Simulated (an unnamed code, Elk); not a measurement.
## AgPt$_{3}$: computed DOS

```cif
data_structure
_symmetry_space_group_name_H-M 'Pm-3m'
_symmetry_Int_Tables_number 221
_cell_length_a 4.0068
_cell_length_b 4.0068
_cell_length_c 4.0068
_cell_angle_alpha 90.000
_cell_angle_beta 90.000
_cell_angle_gamma 90.000
_cell_volume 64.33
loop_
_atom_site_label
_atom_site_type_symbol
_atom_site_symmetry_multiplicity
_atom_site_Wyckoff_symbol
_atom_site_fract_x
_atom_site_fract_y
_atom_site_fract_z
_atom_site_occupancy
Ag1 Ag 1 a 0.00000 0.00000 0.00000 1
Pt1 Pt 3 c 0.00000 0.50000 0.50000 1
```

The runs use the primitive cell with vectors (4.007, 0.000, 0.000), (0.000, 4.007, 0.000), (0.000, 0.000, 4.007) Å, to which the k mesh refers.

The cell is the one relaxed in the Materials Project (mp-30353), not relaxed further here; entries there can be hypothetical.

Spin polarisation is left out, and whether a magnetic state lies lower isn't shown here.

No spin–orbit coupling, which matters for the heavy atoms here.

Theory: DFT, PBE, all-electron APW+lo, Dirac cores, scalar-relativistic bands (Elk 11.2.3 with local patches).

Settings: a Γ-centred 8×8×8 k mesh, Fermi–Dirac smearing of 0.0816 eV, R·Kmax = 8 on the mean sphere radius, lmax = 10, no spin polarisation; the unnamed code's LAPW agrees with Elk's plain run of this crystal in finding no gap (where the two part, Elk's levels and gaps are left out).

States per eV and cell, averaged over 0.4 eV, from -5.9 to 3.9 eV, with energies (bin centres) from the Fermi level; empty bins are left out. The partial columns, the largest 3 alone, are parts inside the muffin-tin spheres by angular momentum, or the part between the spheres (interstitial), summed over atoms of an element.

```json
{"E (eV)": "-5.8", "total": "5.70", "Pt d": "1.85", "Ag d": "1.57", "interstitial": "1.52"}
{"E (eV)": "-5.4", "total": "6.88", "Pt d": "2.66", "Ag d": "2.07", "interstitial": "1.59"}
{"E (eV)": "-5.0", "total": "6.67", "Pt d": "2.60", "Ag d": "2.32", "interstitial": "1.39"}
{"E (eV)": "-4.7", "total": "6.14", "Pt d": "2.08", "Ag d": "2.58", "interstitial": "1.18"}
{"E (eV)": "-4.3", "total": "6.45", "Pt d": "2.59", "Ag d": "2.43", "interstitial": "1.12"}
{"E (eV)": "-3.9", "total": "6.77", "Pt d": "3.22", "Ag d": "2.06", "interstitial": "1.12"}
{"E (eV)": "-3.5", "total": "8.81", "Pt d": "4.82", "Ag d": "2.15", "interstitial": "1.37"}
{"E (eV)": "-3.1", "total": "7.32", "Pt d": "4.51", "Ag d": "1.25", "interstitial": "1.15"}
{"E (eV)": "-2.7", "total": "6.84", "Pt d": "4.24", "Ag d": "1.18", "interstitial": "1.02"}
{"E (eV)": "-2.3", "total": "5.94", "Pt d": "3.82", "Ag d": "0.98", "interstitial": "0.82"}
{"E (eV)": "-2.0", "total": "4.69", "Pt d": "3.33", "Ag d": "0.52", "interstitial": "0.60"}
{"E (eV)": "-1.6", "total": "5.25", "Pt d": "4.08", "Ag d": "0.41", "interstitial": "0.55"}
{"E (eV)": "-1.2", "total": "6.48", "Pt d": "5.24", "Ag d": "0.57", "interstitial": "0.50"}
{"E (eV)": "-0.8", "total": "8.23", "Pt d": "6.55", "Ag d": "1.03", "interstitial": "0.50"}
{"E (eV)": "-0.4", "total": "5.36", "Pt d": "4.28", "Ag d": "0.55", "interstitial": "0.35"}
{"E (eV)": "0.0", "total": "3.54", "Pt d": "2.82", "Ag d": "0.21", "interstitial": "0.29"}
{"E (eV)": "0.4", "total": "2.77", "Pt d": "2.18", "Ag d": "0.14", "interstitial": "0.25"}
{"E (eV)": "0.7", "total": "1.77", "Pt d": "1.08", "Ag d": "0.14", "interstitial": "0.28"}
{"E (eV)": "1.1", "total": "1.14", "Pt d": "0.52", "Ag d": "0.12", "interstitial": "0.25"}
{"E (eV)": "1.5", "total": "0.64", "Pt d": "0.24", "Ag d": "0.05", "interstitial": "0.18"}
{"E (eV)": "1.9", "total": "0.72", "Pt d": "0.33", "Ag d": "0.03", "interstitial": "0.18"}
{"E (eV)": "2.3", "total": "1.06", "Pt d": "0.53", "Ag d": "0.03", "interstitial": "0.24"}
{"E (eV)": "2.7", "total": "1.24", "Pt d": "0.55", "Ag d": "0.04", "interstitial": "0.31"}
{"E (eV)": "3.1", "total": "1.32", "Pt d": "0.52", "Ag d": "0.05", "interstitial": "0.36"}
{"E (eV)": "3.4", "total": "1.17", "Pt d": "0.41", "Ag d": "0.05", "interstitial": "0.34"}
{"E (eV)": "3.8", "total": "1.02", "Pt d": "0.33", "Ag d": "0.04", "interstitial": "0.30"}
```

Task: Which of the resolved shells contributes most within 0.3 eV of the Fermi level?

Result: Pt d, with 80 % of all states there; Ag d follows with 6 %.

Task: Where is the centre of the filled Pt d states between -15 eV and the top of the filled states?

Result: -2.68 eV from the Fermi level.

Wall time of the runs with 4 atoms in the input: unnamed code, 3.1 min on one thread (processor not recorded). Some hosts were shared, so the times are rough. The unnamed code was a development build.
